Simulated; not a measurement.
# TaF3 (Pm-3m): further runs

One crystal, TaF3, is run at these levels: PBE; tasks: relaxation of cell and atoms.

All numbers are computed with an electronic-structure code; they aren't measurements. Logs are shortened: lines on timing, memory, paths and dates and some standing lists are left out, and cuts for length are marked.

### Step 1. The crystal as given

The structure is cubic, space group Pm-3m (No. 221). The conventional cell has a = 3.901 Å, b = 3.901 Å, c = 3.901 Å, α = 90.00°, β = 90.00°, γ = 90.00°. Around Ta (site symmetry m-3m) lie 6 F at 1.95 Å. F (site symmetry 4/mmm) has 2 Ta at 1.95 Å as nearest neighbours.

### Step 2. Relaxation of cell and atoms, PBE

The input, input.yaml:

```yaml
crystal:
  lattice:
    - [3.9012, 0.0, 0.0]
    - [0.0, 3.9012, 0.0]
    - [0.0, 0.0, 3.9012]
  atoms:
    - { symbol: Ta, position: [0.0, 0.0, 0.0] }
    - { symbol: F, position: [0.0, 0.0, 0.5] }
    - { symbol: F, position: [0.0, 0.5, 0.0] }
    - { symbol: F, position: [0.5, 0.0, 0.0] }
hamiltonian:
  xc: pbe
  pseudopotentials: { kind: paw }
kpoints:
  mp_grid: { grid: [7, 7, 7] }
scf:
  occupations: { method: fermi_dirac, width: 0.05 }
output:
  forces: true
  stress: true
  eigenvalues: true
relax:
  f_tol: 0.01
  max_steps: 40
  cell: { stress_tol: 0.05 }
```

Potentials or basis: built-in PAW.

The run is started by

```sh
dft run input.yaml --threads 2 --pin off --max-ram 5632MiB --backend cpu --events-out ev --progress --plain --runs-dir out
```

Output:

```text
Warning: RAYON_NUM_THREADS=2 ignored (pool sized by the plan → 2); use --threads N
Engine: dft, aarch64-unknown-linux-gnu
Pseudopotentials: kind: paw
Pseudopotential: Ta, paw, valence charge 13, recommended cutoff 420 eV (normal), Ta.paw
Pseudopotential: F, paw, valence charge 7, recommended cutoff 420 eV (normal), F.paw
Functional definition: PBE
  parameter kappa = 0.804
  parameter beta = 0.06672455060314922
  exchange = pbe_x(kappa = kappa, mu = beta*pi^2/3)
  correlation = pbe_c(beta = beta)
Crystal: 4 atoms, lattice volume = 59.374 Å³
Basis set: ecut = 420 eV, 1189 PW (Γ), exchange–correlation on 54×54×54 points (8 copies of the dense FFT grid, shifted against one another)
Bands: 21, of which v1, the nominal top of the filled ones, is band 17 counted from 1 (16 counted from 0)
Symmetry: 48 space group operations
Space group: Pm-3m (ITA 221), of the structure as read, at distance tolerance 3.9e-5 Å
k-points: 20 of 343
Non-local potential: Ta, projectors of the file, l = 0: 3, l = 1: 2, l = 2: 2, l = 3: 1
Non-local potential: F, projectors of the file, l = 0: 2, l = 1: 2, l = 2: 1
PAW form: soft (Blöchl's): semilocal exchange-correlation on the pseudo side does not see the compensation charge
PAW one-centre angular grid: Ta, 590 points (default); XC on 64 Gauss nodes
PAW one-centre angular grid: F, 110 points (default); XC on 64 Gauss nodes
Initial density: superposition of atomic densities (neutral atoms: chi_scale 0, normalization atom), corrected by the library's trained network
Initial wavefunctions: pseudopotential atomic-orbital guess
Functional: x = pbe(κ = 0.804, μ = 0.2195149727645171), c = pbe(β = 0.06672455060314922)
SCF iter   1: F=—  HF=-12357.793359 eV  |F-HF|=—  |Δ(HF+E_count)|=         —  Δρ=2.77e-3  dr2=4.88e-3  ethr=1.77e-3  ⟨swp⟩=6.0  Hψ=2026  notcnv=0
preconditioner: auto → LDOS  [metal: Δε(μ)=0.029 eV  Ē_g=11.186 eV  σ=0.050 eV  W_gap=0.14  n_scr=18 (ndim 8)  ℏωp=21.6 eV  f_vac=0.260  D(μ)=4.33/eV (n_scr^D=56)  β→1.0]
SCF iter   2: F=—  HF=-12357.793709 eV  |F-HF|=—  |Δ(HF+E_count)|=   3.50e-4  Δρ=1.26e-3  dr2=1.28e-3  ethr=1.43e-5  ⟨swp⟩=2.0  Hψ=670  notcnv=0  defer=1
SCF iter   3: F=—  HF=-12357.793521 eV  |F-HF|=—  |Δ(HF+E_count)|=   1.87e-4  Δρ=9.59e-4  dr2=4.16e-4  ethr=3.75e-6  ⟨swp⟩=2.6  Hψ=744  notcnv=0  defer=1
SCF iter   4: F=—  HF=-12357.793430 eV  |F-HF|=—  |Δ(HF+E_count)|=   9.13e-5  Δρ=1.95e-4  dr2=1.56e-5  ethr=1.22e-6  ⟨swp⟩=2.1  Hψ=630  notcnv=0  defer=1
SCF iter   5: F=—  HF=-12357.791708 eV  |F-HF|=—  |Δ(HF+E_count)|=   1.72e-3  Δρ=5.64e-5  dr2=7.12e-7  ethr=4.59e-8  ⟨swp⟩=2.0  Hψ=779  notcnv=0  defer=1
SCF iter   6: F=-12357.791709 eV  HF=-12357.791709 eV  |F-HF|=7.29e-9  |Δ(HF+E_count)|=   4.25e-7  Δρ=7.68e-6  dr2=2.33e-8  ethr=2.94e-10  ⟨swp⟩=6.8  Hψ=1993  notcnv=0
SCF 1 converged in 6 iterations: F = -12357.791709 eV  dr2 = 2.33e-8
relax step   1: F+E_penalty+E_count = -12357.79170890 eV  Δ(F+E_penalty+E_count) = +0.000e0 eV  max|allowed force component| = 6.771e-29 eV/Å  Δτ_max = 0.0000 Å  P = +25.708 GPa  Ω = 59.374 Å³  (6 SCF iters, dr2 threshold 1.00e-7 eV, accepted)
[... 14 lines left out ...]
relax step   2: F+E_penalty+E_count = -12358.43820943 eV  Δ(F+E_penalty+E_count) = -6.465e-1 eV  max|allowed force component| = 5.647e-29 eV/Å  Δτ_max = 0.0000 Å  P = +2.122 GPa  Ω = 67.821 Å³  energy of the carried Pulay correction = -2.841e-2 eV  (7 SCF iters, dr2 threshold 4.00e-7 eV, accepted)
[... 4 lines left out ...]
relax step   8: F+E_penalty+E_count = -12358.53713304 eV  Δ(F+E_penalty+E_count) = -4.630e-3 eV  max|allowed force component| = 2.358e-30 eV/Å  Δτ_max = 0.0000 Å  P = +0.056 GPa  Ω = 70.181 Å³  stress off target by 5.58e-2 GPa  SCF on the basis re-selected at this cell (its energy is not comparable with the rows above)  (7 SCF iters)
[... 10 lines left out ...]
relax step   9: F+E_penalty+E_count = -12358.53702154 eV  Δ(F+E_penalty+E_count) = +1.115e-4 eV  max|allowed force component| = 1.614e-29 eV/Å  Δτ_max = 0.0000 Å  P = +0.001 GPa  Ω = 70.217 Å³  energy of the carried Pulay correction = -1.178e-4 eV  (6 SCF iters, dr2 threshold 7.77e-9 eV, accepted)
[... 12 lines left out ...]
relax step  10: F+E_penalty+E_count = -12358.53711348 eV  Δ(F+E_penalty+E_count) = -9.194e-5 eV  max|allowed force component| = 8.382e-30 eV/Å  Δτ_max = 0.0000 Å  P = +0.002 GPa  Ω = 70.217 Å³  stress off target by 1.52e-3 GPa  SCF on the basis re-selected at this cell (its energy is not comparable with the rows above)  (9 SCF iters)
basis re-selected at this cell: Δ(F+E_penalty+E_count) = -9.194e-5 eV, ΔP = +0.001 GPa vs the last step (what re-selecting the basis moved, of the pressure what is left beyond the Pulay correction that the steps carried, after the strain that the cell walked since its last selection, with what the two solves' SCF thresholds leave and, on support functions, any second-order correction that the steps lacked; it is no measure of the basis error at this ecutwfc). This SCF's stress stands 1.52e-3 GPa from its target on what of the cell is left free (relax.cell.stress_tol is 5.00e-2 GPa) and its largest allowed force component is 8.38e-30 eV/Å (relax.f_tol is 1.00e-2 eV/Å): within both
SCF converged after 9 iterations
Free energy (F): -12358.537113 eV
Harris-Foulkes:  -12358.537113 eV  (|F-HF|=7.28e-12)
Internal energy: -12358.499283 eV  (E = F + TS)
E sigma→0 (E₀):  -12358.518198 eV
Entropy (-TS):   -0.037830 eV (-9.458 meV/atom)
Fermi energy:    7.729855 eV
--- Per-component energies (eV) ---
  E_band       = -425.150346
  E_kinetic    = 986.309300
  E_local      = -3513.849973  (includes V_loc(G=0)·N_el)
  E_nonlocal   = 234.628214
  E_hartree    = 1343.053455
  E_xc         = -455.104906
  E_vxc        = -507.100930  (∫ρ·V_xc dr)
  E_paw        = -8998.540767  (= ΣΔE_a)
  E_vpaw       = -311.250244  (= ΣTr[D̂ρ^β])
  E_aug_tail   = 0.006454  (compensation charges beyond the density's cutoff)
  E_ewald      = -1955.001062
  E_smearing   = -0.037830  (= −TS)
  E_closure    = 0.000000  (closes the sum)
  Σ components = -12358.537113   (vs F -12358.537113, Δ=0.00e0)
--- Forces (eV/Å), atoms counted from 1 ---
  atom   1  Ta     0.00000000     0.00000000    -0.00000000
  atom   2  F      0.00000000     0.00000000     0.00000000
  atom   3  F      0.00000000     0.00000000    -0.00000000
  atom   4  F     -0.00000000     0.00000000     0.00000000
  max |Σ_I F_I| component: 1.70e-29 eV/Å
--- Stress (GPa, compression-positive) ---
        0.001519      -0.000000       0.000000
       -0.000000       0.001519       0.000000
        0.000000       0.000000       0.001519
  P = ⅓ Tr σ = 0.0015 GPa (0.015 kbar)
--- Band table (eV; the first three rows and the last of 20) ---
  k-point 0: bands = ["-62.5132", "-29.1398", "-29.1398", "-29.1398", "-19.9201", "-19.6526", "-19.6526", "-1.4973", "-1.4973", "-1.4973", "-0.3967", "-0.3967", "-0.3967", "-0.3373", "-0.3373", "-0.3373", "6.8249", "6.8249", "6.8249", "7.6063", "9.5369"]
  k-point 1: bands = ["-62.5131", "-29.1707", "-29.1393", "-29.1393", "-19.8811", "-19.6519", "-19.5726", "-1.8361", "-1.4815", "-1.4815", "-0.5671", "-0.4751", "-0.4751", "-0.3628", "-0.3628", "-0.3556", "6.8358", "7.0429", "7.0429", "7.8822", "9.5524"]
  k-point 2: bands = ["-62.5129", "-29.2386", "-29.1383", "-29.1383", "-19.8418", "-19.6504", "-19.3384", "-2.6585", "-1.4337", "-1.4337", "-0.7690", "-0.7049", "-0.7049", "-0.3961", "-0.3650", "-0.3650", "6.8607", "7.5334", "7.5334", "8.5292", "9.5863"]
  k-point 19: bands = ["-62.5117", "-29.2866", "-29.2864", "-29.2864", "-19.1289", "-19.1145", "-19.1145", "-3.4683", "-3.1846", "-3.1846", "-1.9150", "-1.8988", "-1.8988", "0.1270", "0.1270", "0.1418", "8.8923", "8.9115", "8.9115", "12.2685", "13.2279"]
--- Relaxed structure (7 steps of the walk, 7 accepted, 3 SCFs on fresh bases) ---
  F+E_penalty+E_count = -12358.53711348 eV   max|allowed force component| = 8.382e-30 eV/Å   (the final SCF, on the basis selected at the relaxed cell)
  cell:  # Å, volume = 70.2169 Å³
    - [4.125538070177639, -6.788903053965005e-33, 3.691365726742202e-34]
    - [-2.16667118743564e-33, 4.125538070177639, 7.7037197775489426e-34]
    - [-6.580260643323056e-34, 7.7037197775489426e-34, 4.125538070177639]
  atoms:
    - { symbol: Ta, position: [6.582350539617552e-35, -3.1266165063191824e-34, -1.1519113444334812e-34] }
    - { symbol: F, position: [6.582350539622523e-35, -3.1266165063189173e-34, 0.49999999999999994] }
    - { symbol: F, position: [-1.9747051618856397e-34, 0.49999999999999994, -1.151911344433369e-34] }
    - { symbol: F, position: [0.49999999999999994, 4.113969087261805e-34, -1.1519113444333503e-34] }
```

It took 18 s on 2 threads of Arm Neoverse N1, shared host; peak memory 0.33 GiB.

What came out:

```yaml
Free_energy: -12358.5371 eV
Relaxed_volume: 17.55 Å³/atom
Relaxed_cell: a = 4.126 Å, b = 4.126 Å, c = 4.126 Å, α = 90.00°, β = 90.00°, γ = 90.00°
Space_group_after_relaxing_to_0.05_Å: Pm-3m (No. 221)
Energy_gained_by_relaxing: 186.4 meV/atom
Ionic_steps: 10
Pressure_after_relaxing: 0.0 GPa
Band_gap_on_the_k_mesh: none (metal or under the smearing width)
```

The path:
```
step  energy change (eV)  largest force (eV/Å)  volume (Å³)
   1              0.0000                0.0000        59.37
   2             -0.6465                0.0000        67.82
   3             -0.6504                0.0000        68.70
   4             -0.6501                0.0000        68.86
   5             -0.7367                0.0000        68.86
   6             -0.7414                0.0000        69.95
   7             -0.7408                0.0000        70.18
   8             -0.7454                0.0000        70.18
   9             -0.7453                0.0000        70.22
  10             -0.7454                0.0000        70.22
```

Final structure:
```yaml
crystal:
  lattice:
    - [4.12554, 0.00000, 0.00000]
    - [0.00000, 4.12554, 0.00000]
    - [0.00000, 0.00000, 4.12554]
  atoms:
    - { symbol: Ta, position: [0.00000, 0.00000, 0.00000] }
    - { symbol: F, position: [0.00000, 0.00000, 0.50000] }
    - { symbol: F, position: [0.00000, 0.50000, 0.00000] }
    - { symbol: F, position: [0.50000, 0.00000, 0.00000] }
```

Levels at points of the mesh, in eV from the Fermi level:
```
           k point  band 13  band 14  band 15  band 16  band 17  band 18  band 19  band 20  band 21
(0.00, 0.00, 0.00)    -8.13    -8.07    -8.07    -8.07    -0.90    -0.90    -0.90    -0.12     1.81
```

Caveat: the volume moved by over 15 %; the plane-wave basis is chosen anew once the cell has moved, so the energies of steps on either side of that aren't comparable; the pressure holds a Pulay correction of +0.5 GPa for the finite cutoff. PBE usually gives volumes a little too large and moduli too small.

### Step 3. Relaxation of cell and atoms, PBE, target pressure 2 GPa, at which the enthalpy is minimised

Changes to input.yaml since step 2:

```diff
@@ -24,2 +24,2 @@
   max_steps: 40
-  cell: { stress_tol: 0.05 }
+  cell: { stress_tol: 0.05, p_target: 2.0 }
```

Potentials or basis: built-in PAW.

The run is started by

```sh
dft run input.yaml --threads 2 --pin off --max-ram 5632MiB --backend cpu --events-out ev --progress --plain --runs-dir out
```

Run time: 14 s. Hardware: 2 threads of Arm Neoverse N1, shared host; peak memory 0.33 GiB.

It converged, with:

| Quantity | Value |
| --- | --- |
| Free energy | -12358.5292 eV |
| Relaxed volume | 17.23 Å³/atom |
| Relaxed cell | a = 4.100 Å, b = 4.100 Å, c = 4.100 Å, α = 90.00°, β = 90.00°, γ = 90.00° |
| Space group after relaxing (to 0.05 Å) | Pm-3m (No. 221) |
| Energy change on relaxing (the enthalpy is what falls) | -184.4 meV/atom |
| Ionic steps | 8 |
| Pressure after relaxing | 2.0 GPa |
| Band gap on the k mesh | none (metal or under the smearing width) |

The path:
```
step  energy change (eV)  largest force (eV/Å)  volume (Å³)
   1              0.0000                0.0000        59.37
   2             -0.6365                0.0000        67.14
   3             -0.6460                0.0000        67.77
   4             -0.6471                0.0000        67.88
   5             -0.7185                0.0000        67.88
   6             -0.7323                0.0000        68.76
   7             -0.7339                0.0000        68.92
   8             -0.7375                0.0000        68.92
```

Final structure:
```cif
data_structure
_symmetry_space_group_name_H-M 'P 1'
_symmetry_Int_Tables_number 1
_cell_length_a 4.1000
_cell_length_b 4.1000
_cell_length_c 4.1000
_cell_angle_alpha 90.000
_cell_angle_beta 90.000
_cell_angle_gamma 90.000
_cell_volume 68.92
loop_
_atom_site_label
_atom_site_type_symbol
_atom_site_fract_x
_atom_site_fract_y
_atom_site_fract_z
_atom_site_occupancy
Ta1 Ta 0.00000 0.00000 0.00000 1
F1 F 0.00000 0.00000 0.50000 1
F2 F 0.00000 0.50000 0.00000 1
F3 F 0.50000 0.00000 0.00000 1
```

Levels at points of the mesh, in eV from the Fermi level:
| k point | band 15 | band 16 | band 17 | band 18 | band 19 | band 20 |
| --- | --- | --- | --- | --- | --- | --- |
| (0.00, 0.00, 0.00) | -8.20 | -8.20 | -0.94 | -0.94 | -0.94 | -0.16 |

Caveat: the volume moved by over 15 %; the plane-wave basis is chosen anew once the cell has moved, so the energies of steps on either side of that aren't comparable; the pressure holds a Pulay correction of +0.5 GPa for the finite cutoff. The run has no spin-orbit coupling, so splittings on Ta are missing.

### Step 4. Relaxation of cell and atoms, PBE, target pressure 5 GPa, at which the enthalpy is minimised

Changes to input.yaml since step 3:

```diff
@@ -24,2 +24,2 @@
   max_steps: 40
-  cell: { stress_tol: 0.05, p_target: 2.0 }
+  cell: { stress_tol: 0.05, p_target: 5.0 }
```

The run is started by

```sh
dft run input.yaml --threads 2 --pin off --max-ram 5632MiB --backend cpu --events-out ev --progress --plain --runs-dir out
```

It took 14 s on 2 threads of Arm Neoverse N1, shared host; peak memory 0.33 GiB.

The run converged. Its results:

- Free energy: -12358.4925 eV
- Relaxed volume: 16.81 Å³/atom
- Relaxed cell: a = 4.066 Å, b = 4.066 Å, c = 4.066 Å, α = 90.00°, β = 90.00°, γ = 90.00°
- Space group after relaxing (to 0.05 Å): Pm-3m (No. 221)
- Energy change on relaxing (the enthalpy is what falls): -175.2 meV/atom
- Ionic steps: 8
- Pressure after relaxing: 5.0 GPa
- Band gap on the k mesh: none (metal or under the smearing width)

The path:
```
step  energy change (eV)  largest force (eV/Å)  volume (Å³)
   1              0.0000                0.0000        59.37
   2             -0.6097                0.0000        66.12
   3             -0.6202                0.0000        66.46
   4             -0.6216                0.0000        66.51
   5             -0.6742                0.0000        66.51
   6             -0.6951                0.0000        67.15
   7             -0.6976                0.0000        67.23
   8             -0.7008                0.0000        67.23
```

Final structure:
```xyz
4
Lattice="4.0663 0.0000 0.0000 0.0000 4.0663 0.0000 0.0000 0.0000 4.0663" Properties=species:S:1:pos:R:3 pbc="T T T"
Ta    0.0000    0.0000    0.0000
F     0.0000    0.0000    2.0331
F     0.0000    2.0331    0.0000
F     2.0331    0.0000    0.0000
```

Levels at points of the mesh, in eV from the Fermi level:
```tsv
k point	band 15	band 16	band 17	band 18	band 19	band 20
(0.00, 0.00, 0.00)	-8.38	-8.38	-0.98	-0.98	-0.98	-0.21
```

Caveat: the plane-wave basis is chosen anew once the cell has moved, so the energies of steps on either side of that aren't comparable; the pressure holds a Pulay correction of +0.5 GPa for the finite cutoff. Spin-orbit coupling is left out, which matters for the levels of Ta.

### Step 5. Relaxation of cell and atoms, PBE, target pressure 10 GPa, at which the enthalpy is minimised

Changes to input.yaml since step 4:

```diff
@@ -24,2 +24,2 @@
   max_steps: 40
-  cell: { stress_tol: 0.05, p_target: 5.0 }
+  cell: { stress_tol: 0.05, p_target: 10.0 }
```

The run is started by

```sh
dft run input.yaml --threads 2 --pin off --max-ram 5632MiB --backend cpu --events-out ev --progress --plain --runs-dir out
```

It took 11 s on 2 threads of Arm Neoverse N1, shared host; peak memory 0.33 GiB.

Results (log left out):

```yaml
Free_energy: -12358.3806 eV
Relaxed_volume: 16.21 Å³/atom
Relaxed_cell: a = 4.017 Å, b = 4.017 Å, c = 4.017 Å, α = 90.00°, β = 90.00°, γ = 90.00°
Space_group_after_relaxing_to_0.05_Å: Pm-3m (No. 221)
Energy_change_on_relaxing_the_enthalpy_is_what_falls: -147.2 meV/atom
Ionic_steps: 6
Pressure_after_relaxing: 10.0 GPa
Band_gap_on_the_k_mesh: none (metal or under the smearing width)
```

The path:
| step | energy change (eV) | largest force (eV/Å) | volume (Å³) |
| --- | --- | --- | --- |
| 1 | 0.0000 | 0.0000 | 59.37 |
| 2 | -0.5326 | 0.0000 | 64.45 |
| 3 | -0.5635 | 0.0000 | 64.45 |
| 4 | -0.5836 | 0.0000 | 64.77 |
| 5 | -0.5876 | 0.0000 | 64.84 |
| 6 | -0.5889 | 0.0000 | 64.84 |

Final structure:
```
Ta F
1.0
     4.01735    0.00000    0.00000
     0.00000    4.01735    0.00000
     0.00000    0.00000    4.01735
Ta F
1 3
Direct
  0.00000 0.00000 0.00000
  0.00000 0.00000 0.50000
  0.00000 0.50000 0.00000
  0.50000 0.00000 0.00000
```

Levels at points of the mesh, in eV from the Fermi level:
| k point | band 13 | band 14 | band 15 | band 16 | band 17 | band 18 | band 19 | band 20 | band 21 |
| --- | --- | --- | --- | --- | --- | --- | --- | --- | --- |
| (0.00, 0.00, 0.00) | -8.67 | -8.64 | -8.64 | -8.64 | -1.05 | -1.05 | -1.05 | -0.28 | 2.17 |

Caveat: the plane-wave basis is chosen anew once the cell has moved, so the energies of steps on either side of that aren't comparable; the pressure holds a Pulay correction of +0.5 GPa for the finite cutoff. Spin-orbit coupling is left out, which matters for the levels of Ta.

### Step 6. Summary

| cell | target pressure (GPa) | gap on the mesh (eV) | pressure (GPa) |
| --- | --- | --- | --- |
| relaxed | 0 | none | 0.0 |
| relaxed to 2 GPa | 2 | none | 2.0 |
| relaxed to 5 GPa | 5 | none | 5.0 |
| relaxed to 10 GPa | 10 | none | 10.0 |

Alike in all rows: task relaxation of cell and atoms; level PBE; potentials or basis built-in PAW; no spin polarisation; k mesh 7 × 7 × 7; cutoff (eV) 420; smearing fermi-dirac 0.05 eV.

Caveats: the plane-wave basis is chosen anew once the cell has moved, so the energies of steps on either side of that aren't comparable; the volume moved by over 15 % (some runs).

Absolute energies hang on the potentials; compare differences alone.
